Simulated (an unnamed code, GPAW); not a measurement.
This is a calculation of Ti3In for the unnamed code. The cell comes from a database or a generator and needn't be the stable form of this composition.

The input input.yaml:

```yaml
crystal:
  lattice:
    - [4.1562282633, 0.0, 0.0]
    - [0.0, 4.1562282633, 0.0]
    - [0.0, 0.0, 4.1562282633]
  atoms:
    - { symbol: In, position: [0.0, 0.0, 0.0] }
    - { symbol: Ti, position: [0.5, 0.5, 0.0] }
    - { symbol: Ti, position: [0.5, 0.0, 0.5] }
    - { symbol: Ti, position: [0.0, 0.5, 0.5] }
kpoints:
  mp_grid: { grid: [7, 7, 7] }
scf:
  occupations: { method: fermi_dirac, width: 0.05 }
hamiltonian:
  xc: pbesol
  pseudopotentials: { kind: all_electron, lapw: { basis_error: 0.001 } }
output:
  forces: true
  stress: true
  eigenvalues: true
  populations: true
```

Potentials or basis: all-electron LAPW, scalar-relativistic.

The run is started by

```console
$ dft run input.yaml --threads 2 --pin off --max-ram 8192MiB --backend cpu --events-out ev --progress --plain --runs-dir out
```

Question: Translate it to GPAW 26.7.0 (ASE script). Potentials or basis there: PAW data sets generated for this functional, cutoff 600 eV.

Answer: As run (cutoffs and basis follow the program's own potentials, and thresholds, step limits or extra output files can differ):

File run.py:

```python
from ase import Atoms
from ase.dft.bandgap import bandgap
from ase.io import write
from ase.units import GPa
from gpaw import GPAW, PW, setup_paths

setup_paths.insert(0, '.')

atoms = Atoms(['In', 'Ti', 'Ti', 'Ti'],
              cell=[[4.1562282633, 0.0, 0.0],
                    [0.0, 4.1562282633, 0.0],
                    [0.0, 0.0, 4.1562282633]],
              scaled_positions=[[0.0, 0.0, 0.0],
                                [0.5, 0.5, 0.0],
                                [0.5, 0.0, 0.5],
                                [0.0, 0.5, 0.5]],
              pbc=True)

calc = GPAW(mode=PW(600),
            xc='PBEsol',
            kpts={'size': (7, 7, 7), 'gamma': True},
            occupations={'name': 'fermi-dirac', 'width': 0.05},
            nbands=44,
            convergence={'density': 1e-05, 'energy': 1e-05},
            maxiter=150,
            txt='gpaw.txt')
atoms.calc = calc
energy = atoms.get_potential_energy()
forces = atoms.get_forces()
stress = atoms.get_stress()
calc.write('gs.gpw')
write('result.traj', atoms)
print(f'Energy: {energy:.6f} eV')
print('Forces (eV/A):')
print(forces.round(4))
print('Stress (GPa):', (stress / GPa).round(3))
print('Fermi level:', round(calc.get_fermi_level(), 4), 'eV')
print(f'Gap: {bandgap(calc)[0]:.4f} eV, direct: {bandgap(calc, direct=True)[0]:.4f} eV')
```

Potentials or basis: PAW data sets generated in the run's folder for this functional, pw.

The run is started by

```bash
$ gpaw-setup -f PBEsol In Ti
$ OMP_NUM_THREADS=1 python run.py
```

Both were run:

|  | unnamed code | GPAW |
| --- | --- | --- |
| Pressure | -3.7 GPa | -4.2 GPa |

Where the unnamed code's input types no cutoff or centring, it takes its own default and a Γ-centred mesh.

Pressure is positive in compression.

Wall times with 4 atoms in the input: PBEsol single point in the unnamed code, 14 s on 2 threads of Arm Neoverse N1. The times give a sense of scale. The hosts were shared, so the times are rough. The unnamed code was a development build.
